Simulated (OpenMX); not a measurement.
# MoSe2 (P6_3/mmc) in OpenMX: a series of runs

Aim: see how the results for MoSe2 move with the level of theory and the settings. Levels: PBE, LDA. Tasks: band structure.

Everything below comes from runs of OpenMX 3.8.5. Logs are shortened: lines on timing, memory, paths and dates and some standing lists are left out, and cuts for length are marked.

## Step 1: The crystal as given

Symmetry: P6_3/mmc, No. 194, hexagonal system. The conventional cell has a = 3.288 Å, b = 3.288 Å, c = 12.900 Å, α = 90.00°, β = 90.00°, γ = 120.00°. Mo (site symmetry -6m2) is surrounded by 6 Se at 2.49 Å. Se (site symmetry 3m) has 3 Mo at 2.49 Å as nearest neighbours.

## Step 2: Band structure, PBE

File MoSe2.dat:

```
System.CurrrentDirectory             ./
System.Name                          MoSe2
DATA.PATH                            ./DFT_DATA13
level.of.stdout                      1
level.of.fileout                     0
Species.Number                       2
<Definition.of.Atomic.Species
  Mo  Mo7.0-s3p2d2           Mo_PBE13
  Se  Se7.0-s3p2d2           Se_PBE13
Definition.of.Atomic.Species>

Atoms.Number                         6
Atoms.SpeciesAndCoordinates.Unit     FRAC
<Atoms.SpeciesAndCoordinates
    1  Mo    0.6666666667    0.3333333333    0.7500000000   7.000  7.000
    2  Mo    0.3333333333    0.6666666667    0.2500000000   7.000  7.000
    3  Se    0.6666666667    0.3333333333    0.3750000000   3.000  3.000
    4  Se    0.3333333333    0.6666666667    0.8750000000   3.000  3.000
    5  Se    0.6666666667    0.3333333333    0.1250000000   3.000  3.000
    6  Se    0.3333333333    0.6666666667    0.6250000000   3.000  3.000
Atoms.SpeciesAndCoordinates>

Atoms.UnitVectors.Unit               Ang
<Atoms.UnitVectors
     3.2880000000    0.0000000000    0.0000000000
    -1.6440000000    2.8474915276    0.0000000000
     0.0000000000    0.0000000000   12.9000000000
Atoms.UnitVectors>

scf.XcType                           GGA-PBE
scf.SpinPolarization                 off
scf.ElectronicTemperature            580.226
scf.energycutoff                     400.0
scf.maxIter                          100
scf.EigenvalueSolver                 band
scf.Kgrid                            9 9 3
scf.Mixing.Type                      rmm-diisk
scf.Init.Mixing.Weight               0.05
scf.Min.Mixing.Weight                0.001
scf.Max.Mixing.Weight                0.3
scf.Mixing.History                   25
scf.Mixing.StartPulay                8
scf.criterion                        1.0e-8
scf.stress.tensor                    on
MD.Type                              nomd
Band.dispersion                      on
Band.Nkpath                          9
<Band.kpath
   20   0.000000  0.000000  0.000000    0.500000  0.000000  0.000000  G M
   11   0.500000  0.000000  0.000000    0.333333  0.333333  0.000000  M K
   23   0.333333  0.333333  0.000000    0.000000  0.000000  0.000000  K G
    4   0.000000  0.000000  0.000000    0.000000  0.000000  0.500000  G A
   20   0.000000  0.000000  0.500000    0.500000  0.000000  0.500000  A L
   11   0.500000  0.000000  0.500000    0.333333  0.333333  0.500000  L H
   23   0.333333  0.333333  0.500000    0.000000  0.000000  0.500000  H A
    4   0.500000  0.000000  0.500000    0.500000  0.000000  0.000000  L M
    4   0.333333  0.333333  0.000000    0.333333  0.333333  0.500000  K H
Band.kpath>
```

Potentials or basis: OpenMX 2013 PBE set, Mo7.0-s3p2d2, Se7.0-s3p2d2, grid cutoff 400 Ry.

The run is started by

```
$ openmx MoSe2.dat -nt 1 > MoSe2.std
```

MoSe2.out:

```text
Required cutoff energy (Ryd) for 3D-grids = 400.0000
      Used cutoff energy (Ryd) for 3D-grids = 417.5546, 417.5546, 425.1700
  Num. of grids of a-, b-, and c-axes = 35, 35, 160

  Num.Grid1.    35
  Num.Grid2.    35
  Num.Grid3.   160

  Cell_Volume =    815.042897181134 (Bohr^3)
  GridVol     =      0.004158382128 (Bohr^3)
  Cell vectors (bohr) of the grid cell (gtv)
    gtv_a =  0.177526258584,  0.000000000000,  0.000000000000
    gtv_b = -0.088763129292,  0.153742249770,  0.000000000000
    gtv_c =  0.000000000000,  0.000000000000,  0.152359157829
    |gtv_a| =  0.177526258584
    |gtv_b| =  0.177526258582
    |gtv_c| =  0.152359157829

***********************************************************

***********************************************************
                  SCF history at MD= 1
***********************************************************

   SCF=   1  NormRD=  1.000000000000  Uele= -40.151544858140
   SCF=   2  NormRD=  2.603884858841  Uele= -40.514019955565
   SCF=   3  NormRD=  2.559110886535  Uele= -40.533270847330
   SCF=   4  NormRD=  1.308936478801  Uele= -41.096626843791
   SCF=   5  NormRD=  0.750847401693  Uele= -41.391474802373
   SCF=   6  NormRD=  0.530532109319  Uele= -41.426070608908
   SCF=   7  NormRD=  0.380824679686  Uele= -41.419698374691
   SCF=   8  NormRD=  0.275176461839  Uele= -41.416423593177
   SCF=   9  NormRD=  0.025996239875  Uele= -41.408900480029
   SCF=  10  NormRD=  0.058728103492  Uele= -41.370676696915
   SCF=  11  NormRD=  0.004762732608  Uele= -41.392746298453
   SCF=  12  NormRD=  0.000417288380  Uele= -41.391949499738
   SCF=  13  NormRD=  0.000040843565  Uele= -41.391843958776
   SCF=  14  NormRD=  0.000006946670  Uele= -41.391847198539
   SCF=  15  NormRD=  0.000001735286  Uele= -41.391843673647
   SCF=  16  NormRD=  0.000000761998  Uele= -41.391844174826
   SCF=  17  NormRD=  0.000000834684  Uele= -41.391844180751

***********************************************************
        Total energy (Hartree) at MD = 1
***********************************************************

  Uele.        -41.391844180751

  Ukin.         57.558229087901
  UH0.       -1941.587284392337
  UH1.           0.039480405383
  Una.         -78.241286606195
  Unl.          13.715937329352
  Uxc0.        -15.835707231387
  Uxc1.        -15.835707231387
  Ucore.      1800.116068234369
  Uhub.          0.000000000000
  Ucs.           0.000000000000
  Uzs.           0.000000000000
  Uzo.           0.000000000000
  Uef.           0.000000000000
  UvdW           0.000000000000
  Utot.       -180.070270404301

  Note:
[... 19 lines left out ...]
  (see also PRB 72, 045121(2005) for the energy contributions)

  Chemical potential (Hartree)      -0.164451142191

***********************************************************
           Eigenvalues (Hartree) of SCF KS-eq.
***********************************************************

   Chemical Potential (Hatree) =  -0.16445114219096
   Number of States            =  52.00000000000009
   Eigenvalues
              Up-spin           Down-spin

   kloop=0
   k1=  -0.44444 k2=  -0.44445 k3=  -0.33333

    1   -2.42801656667118  -2.42801656667118
    2   -2.42801640905580  -2.42801640905580
    3   -1.48812440058080  -1.48812440058080
    4   -1.48812152822938  -1.48812152822938
    5   -1.48283818583739  -1.48283818583739
    6   -1.48283755180307  -1.48283755180307
[... 24 lines left out ...]
   31   -0.06966367762706  -0.06966367762706
   32   -0.06325094191920  -0.06325094191920
   [... 82 higher levels ...]

   kloop=1
   k1=  -0.44444 k2=  -0.44445 k3=   0.00000

    1   -2.42801649036303  -2.42801649036303
    2   -2.42801600688007  -2.42801600688007
    3   -1.48812576124950  -1.48812576124950
    4   -1.48811997238015  -1.48811997238015
    5   -1.48283852464037  -1.48283852464037
    6   -1.48283739385771  -1.48283739385771
[... 24 lines left out ...]
   31   -0.07537919140941  -0.07537919140941
   32   -0.06760398486133  -0.06760398486133
   [... 82 higher levels ...]

   [... 119 further k-points ...]

   kloop=121
   k1=   0.00000 k2=  -0.00000 k3=   0.00000

    1   -2.42894248932420  -2.42894248932420
    2   -2.42893680373292  -2.42893680373292
    3   -1.48537391226241  -1.48537391226241
    4   -1.48537254584181  -1.48537254584181
    5   -1.47836857097863  -1.47836857097863
    6   -1.47834413224926  -1.47834413224926
[... 24 lines left out ...]
   31   -0.07939896760185  -0.07939896760185
   32   -0.07925704518662  -0.07925704518662
   [... 82 higher levels ...]

***********************************************************
                   Mulliken populations
***********************************************************

  Total spin moment (muB)   0.000000000

                    Up spin      Down spin     Sum           Diff
      1   Mo      6.810018424  6.810018424  13.620036848   0.000000000
      2   Mo      6.810018428  6.810018428  13.620036857   0.000000000
      3   Se      3.094990854  3.094990854   6.189981707   0.000000000
      4   Se      3.094990720  3.094990720   6.189981440   0.000000000
      5   Se      3.094990718  3.094990718   6.189981437   0.000000000
      6   Se      3.094990855  3.094990855   6.189981711   0.000000000

 Sum of MulP: up   =    26.00000 down          =    26.00000
              total=    52.00000 ideal(neutral)=    52.00000

  Decomposed Mulliken populations

    1   Mo          Up spin      Down spin     Sum           Diff
            multiple
  s           0    1.000047570  1.000047570   2.000095141   0.000000000
   sum over m      1.000047570  1.000047570   2.000095141   0.000000000
  s           1    0.195000516  0.195000516   0.390001031   0.000000000
   sum over m      0.195000516  0.195000516   0.390001031   0.000000000
  s           2   -0.005196795 -0.005196795  -0.010393589   0.000000000
   sum over m     -0.005196795 -0.005196795  -0.010393589   0.000000000
   sum over m+mul  1.189851291  1.189851291   2.379702583   0.000000000
  px          0    0.996182219  0.996182219   1.992364438   0.000000000
  py          0    0.996184601  0.996184601   1.992369202   0.000000000
  pz          0    0.994029601  0.994029601   1.988059201   0.000000000
   sum over m      2.986396421  2.986396421   5.972792842   0.000000000
  px          1    0.086007078  0.086007078   0.172014155   0.000000000
  py          1    0.086040303  0.086040303   0.172080607   0.000000000
  pz          1    0.081214755  0.081214755   0.162429511   0.000000000
   sum over m      0.253262136  0.253262136   0.506524273   0.000000000
   sum over m+mul  3.239658557  3.239658557   6.479317115   0.000000000
  d3z^2-r^2   0    0.531855095  0.531855095   1.063710190   0.000000000
  dx^2-y^2    0    0.494647244  0.494647244   0.989294489   0.000000000
  dxy         0    0.495359925  0.495359925   0.990719849   0.000000000
  dxz         0    0.468873407  0.468873407   0.937746814   0.000000000
  dyz         0    0.468835938  0.468835938   0.937671876   0.000000000
   sum over m      2.459571609  2.459571609   4.919143218   0.000000000
  d3z^2-r^2   1   -0.020746817 -0.020746817  -0.041493634   0.000000000
  dx^2-y^2    1   -0.015086246 -0.015086246  -0.030172492   0.000000000
  dxy         1   -0.015012902 -0.015012902  -0.030025804   0.000000000
  dxz         1   -0.014106976 -0.014106976  -0.028213952   0.000000000
  dyz         1   -0.014110093 -0.014110093  -0.028220185   0.000000000
   sum over m     -0.079063033 -0.079063033  -0.158126067   0.000000000
   sum over m+mul  2.380508575  2.380508575   4.761017151   0.000000000

    2   Mo          Up spin      Down spin     Sum           Diff
            multiple
  s           0    1.000047570  1.000047570   2.000095141   0.000000000
   sum over m      1.000047570  1.000047570   2.000095141   0.000000000
  s           1    0.195000516  0.195000516   0.390001032   0.000000000
   sum over m      0.195000516  0.195000516   0.390001032   0.000000000
  s           2   -0.005196795 -0.005196795  -0.010393589   0.000000000
   sum over m     -0.005196795 -0.005196795  -0.010393589   0.000000000
   sum over m+mul  1.189851292  1.189851292   2.379702583   0.000000000
  px          0    0.996182219  0.996182219   1.992364438   0.000000000
  py          0    0.996184601  0.996184601   1.992369202   0.000000000
  pz          0    0.994029601  0.994029601   1.988059201   0.000000000
   sum over m      2.986396421  2.986396421   5.972792842   0.000000000
  px          1    0.086007078  0.086007078   0.172014156   0.000000000
  py          1    0.086040303  0.086040303   0.172080607   0.000000000
  pz          1    0.081214756  0.081214756   0.162429511   0.000000000
   sum over m      0.253262137  0.253262137   0.506524273   0.000000000
   sum over m+mul  3.239658558  3.239658558   6.479317115   0.000000000
  d3z^2-r^2   0    0.531855095  0.531855095   1.063710191   0.000000000
  dx^2-y^2    0    0.494647245  0.494647245   0.989294490   0.000000000
  dxy         0    0.495359925  0.495359925   0.990719851   0.000000000
  dxz         0    0.468873408  0.468873408   0.937746816   0.000000000
  dyz         0    0.468835939  0.468835939   0.937671877   0.000000000
   sum over m      2.459571613  2.459571613   4.919143226   0.000000000
[... 104 lines left out ...]
    6   Se          Up spin      Down spin     Sum           Diff
            multiple
  s           0    0.959578252  0.959578252   1.919156503   0.000000000
   sum over m      0.959578252  0.959578252   1.919156503   0.000000000
  s           1    0.002834736  0.002834736   0.005669472   0.000000000
   sum over m      0.002834736  0.002834736   0.005669472   0.000000000
  s           2    0.002044235  0.002044235   0.004088470   0.000000000
   sum over m      0.002044235  0.002044235   0.004088470   0.000000000
   sum over m+mul  0.964457222  0.964457222   1.928914445   0.000000000
  px          0    0.643990037  0.643990037   1.287980073   0.000000000
  py          0    0.644089028  0.644089028   1.288178056   0.000000000
  pz          0    0.711528459  0.711528459   1.423056917   0.000000000
   sum over m      1.999607523  1.999607523   3.999215046   0.000000000
  px          1    0.007072992  0.007072992   0.014145985   0.000000000
  py          1    0.007051069  0.007051069   0.014102139   0.000000000
  pz          1    0.003062375  0.003062375   0.006124750   0.000000000
   sum over m      0.017186437  0.017186437   0.034372873   0.000000000
   sum over m+mul  2.016793960  2.016793960   4.033587920   0.000000000
  d3z^2-r^2   0    0.025656434  0.025656434   0.051312869   0.000000000
  dx^2-y^2    0    0.025727940  0.025727940   0.051455880   0.000000000
  dxy         0    0.025733882  0.025733882   0.051467765   0.000000000
  dxz         0    0.021918829  0.021918829   0.043837657   0.000000000
  dyz         0    0.021910628  0.021910628   0.043821255   0.000000000
   sum over m      0.120947713  0.120947713   0.241895426   0.000000000
  d3z^2-r^2   1    0.001149780  0.001149780   0.002299560   0.000000000
  dx^2-y^2    1   -0.005212797 -0.005212797  -0.010425594   0.000000000
  dxy         1   -0.005211677 -0.005211677  -0.010423354   0.000000000
  dxz         1    0.001039399  0.001039399   0.002078798   0.000000000
  dyz         1    0.001027255  0.001027255   0.002054510   0.000000000
   sum over m     -0.007208040 -0.007208040  -0.014416079   0.000000000
   sum over m+mul  0.113739673  0.113739673   0.227479347   0.000000000

***********************************************************
       xyz-coordinates (Ang) and forces (Hartree/Bohr)
***********************************************************

<coordinates.forces
  6
    1    Mo     1.64400   0.94916   9.67500   0.000035622265  0.000073527390  0.000000006618
    2    Mo    -0.00000   1.89833   3.22500  -0.000035622282 -0.000073527390 -0.000000006618
    3    Se     1.64400   0.94916   4.83750   0.000019156796  0.000036082350  0.028414009514
    4    Se    -0.00000   1.89833  11.28750  -0.000019156809 -0.000036082352  0.028414024385
    5    Se     1.64400   0.94916   1.61250   0.000019156819  0.000036082352 -0.028414024572
    6    Se    -0.00000   1.89833   8.06250  -0.000019156787 -0.000036082350 -0.028414009326
coordinates.forces>

***********************************************************
       Fractional coordinates of the final structure
***********************************************************

     1     Mo     0.66666666670000   0.33333333330000   0.75000000000000
     2     Mo     0.33333333330000   0.66666666670000   0.25000000000000
     3     Se     0.66666666670000   0.33333333330000   0.37500000000000
     4     Se     0.33333333330000   0.66666666670000   0.87500000000000
     5     Se     0.66666666670000   0.33333333330000   0.12500000000000
     6     Se     0.33333333330000   0.66666666670000   0.62500000000000
```

Wall time 5.4 min (1 thread of AMD EPYC 7R43 (Zen 3), shared host); peak memory 1.4 GiB.

Results:

- Free energy: -4899.9617 eV
- Pressure: 9.9 GPa
- Largest force: 1.461 eV/Å
- Band gap on the k mesh: 0.92 eV, indirect (least direct gap 1.39 eV)
- Band gap along the path: 0.87 eV, indirect (least direct gap 1.39 eV)
- Mulliken charges: Mo +0.38; Se -0.19 e

Forces in eV/Å, atoms in the order of the input:
```
Mo   0.002  0.004  0.000
Mo  -0.002 -0.004  0.000
Se   0.001  0.002  1.461
Se  -0.001 -0.002  1.461
Se   0.001  0.002 -1.461
Se  -0.001 -0.002 -1.461
```

Levels at the corners of the path, in eV from the valence-band top:
| point | band 23 | band 24 | band 25 | band 26 | band 27 | band 28 | band 29 | band 30 |
| --- | --- | --- | --- | --- | --- | --- | --- | --- |
| Γ | -1.87 | -1.11 | -0.83 | 0.00 | 2.44 | 2.44 | 2.51 | 2.51 |
| M | -1.39 | -1.35 | -1.24 | -1.20 | 1.36 | 1.40 | 1.73 | 1.99 |
| K | -2.48 | -2.48 | -0.64 | -0.48 | 0.92 | 0.92 | 1.73 | 2.66 |
| Γ | -1.87 | -1.11 | -0.83 | 0.00 | 2.44 | 2.44 | 2.51 | 2.51 |
| A | -1.90 | -1.90 | -0.19 | -0.19 | 2.47 | 2.47 | 2.47 | 2.47 |
| L | -1.30 | -1.30 | -1.28 | -1.28 | 1.38 | 1.38 | 1.87 | 1.87 |
| H | -2.62 | -2.62 | -0.57 | -0.57 | 0.92 | 0.92 | 2.19 | 2.19 |
| A|L | -1.90 | -1.90 | -0.19 | -0.19 | 2.47 | 2.47 | 2.47 | 2.47 |
| M|K | -1.39 | -1.35 | -1.24 | -1.20 | 1.36 | 1.40 | 1.73 | 1.99 |
| H | -2.62 | -2.62 | -0.57 | -0.57 | 0.92 | 0.92 | 2.19 | 2.19 |

Caveat: Mulliken charges move with the basis; the cell's inner coordinates are idealised or old, which leaves forces on the atoms; this functional lacks dispersion, which binds the layers, so the pressure and a relaxed spacing across them are unreliable; the basis of atomic orbitals isn't converged, which shifts pressures, moduli and gaps.

(Part 1 of 2 ends here.)
